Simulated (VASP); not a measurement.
Write the native input for VASP 6.6.1 that does the following.

```yaml
Task: single point
Functional: PBE
Potentials_or_basis: VASP PAW PBE potentials, release 64 (Ti_sv, S)
Cutoff: 520 eV
k_mesh: 7 × 7 × 3
Occupations: fermi-dirac, width 0.02 eV
Spin: collinear spin, typed start
Starting_moments: "[1.0, 1.0, 0.0, 0.0] μB"
Dipole_correction: no
Further_INCAR_settings: ALGO = Fast; EDIFF = 1e-07; NBANDS = 30
```

The structure of TiS lies in POSCAR:

```
TiS
1.0
    3.2999983400      0.0000000000      0.0000000000
   -1.6499991700      2.8578824000      0.0000000000
    0.0000000000      0.0000000000      6.4400000000
Ti S
2 2
Direct
    0.0000000000      0.0000000000      0.0000000000
    0.0000000000      0.0000000000      0.5000000000
    0.3333333300      0.6666666700      0.2500000000
    0.6666666700      0.3333333300      0.7500000000
```

The input as run:

INCAR

```
SYSTEM = TiS
PREC     = Accurate       ! precision mode
ENCUT    = 520            ! plane-wave cutoff, eV
EDIFF    = 1E-7           ! SCF threshold, eV
ISMEAR   = -1             ! smearing method
SIGMA    = 0.02           ! smearing width, eV
LREAL    = .False.        ! projectors in reciprocal space
LASPH    = .True.         ! aspherical terms in the spheres
NELM     = 150            ! most SCF steps
ALGO     = Fast           ! electronic algorithm
ISIF     = 2              ! what is computed and relaxed
LWAVE    = .False.        ! write WAVECAR
LCHARG   = .False.        ! write CHGCAR
ISPIN    = 2              ! spin polarisation
MAGMOM   = 1 1 0 0        ! initial moments
LORBIT   = 11             ! projections on sites
LMAXMIX  = 4              ! l up to which the mixer works
GGA      = PE             ! functional
NBANDS   = 30             ! bands
```

KPOINTS

```
regular mesh
0
Gamma
  7 7 3
  0 0 0
```

Potentials or basis: VASP PAW PBE potentials, release 64 (Ti_sv, S).

Run with:

```bash
$ cat potpaw_PBE.64/Ti_sv/POTCAR potpaw_PBE.64/S/POTCAR > POTCAR
$ mpirun -np 1 vasp_std > vasp.out
```

It gave:

```
Pressure                                              : -2.6 GPa
Band gap on the k mesh                                : none (metal or under the smearing width)
Net moment                                            : 0.00 μB per cell
Valence electrons inside the program's atomic spheres : Ti 10.27; S 3.76
```

It took 3 min on 1 thread of AMD EPYC 7R13 Processor (Zen 3) (shared host), peak memory 0.2 GiB.
